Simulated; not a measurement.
# CdTe: how the energy converges with the cutoff

CdTe, P1, a = 4.635 Å, b = 4.591 Å, c = 10.582 Å, α, β, γ = 89.2°, 90.4°, 119.3°. The program: PBE, PAW, cutoff varied, Γ-centred 8×8×4 mesh on 6 atoms, Gaussian smearing 0.10 eV; no spin polarisation. Single points at one geometry with displaced atoms, the cutoff alone changed; ΔE is the energy at zero smearing over the run at 600 eV. The runs up to 350 eV lie under the cutoff recommended for these PAW datasets.

```
cutoff (eV)  ΔE (meV/atom)
        200       10228.41
        250        1213.58
        300          91.65
        350           4.75
        420              ?
```

Q: Assume ΔE falls exponentially with the cutoff, fit y = ln ΔE against x, the cutoff in eV, to the other rows, and predict the missing value.

A: y = 9.233, 7.101, 4.518, 1.558. Means x = 275.0, y = 5.6025; Σ(Δx)² = 12500, ΣΔxΔy = -640.2; the slope is their ratio. y = 19.69 − 0.05122 x, a factor of ten per 45 eV. At 420 eV this gives ΔE = 0.16 meV/atom. The run gave 1.60, a ratio of 0.10. Between neighbouring rows the decay runs from a factor of ten per 39 eV to one per 148 eV, so one exponential is only a rough guide. The fast fall gives way to a slow tail, so a fit to low cutoffs promises convergence too early.

This form isn't the usual stable structure of the compound.

Cost: 6 runs of about 8.6 core-minutes in all, on Intel Xeon Platinum 8259CL (Skylake/Cascade Lake) (shared hosts).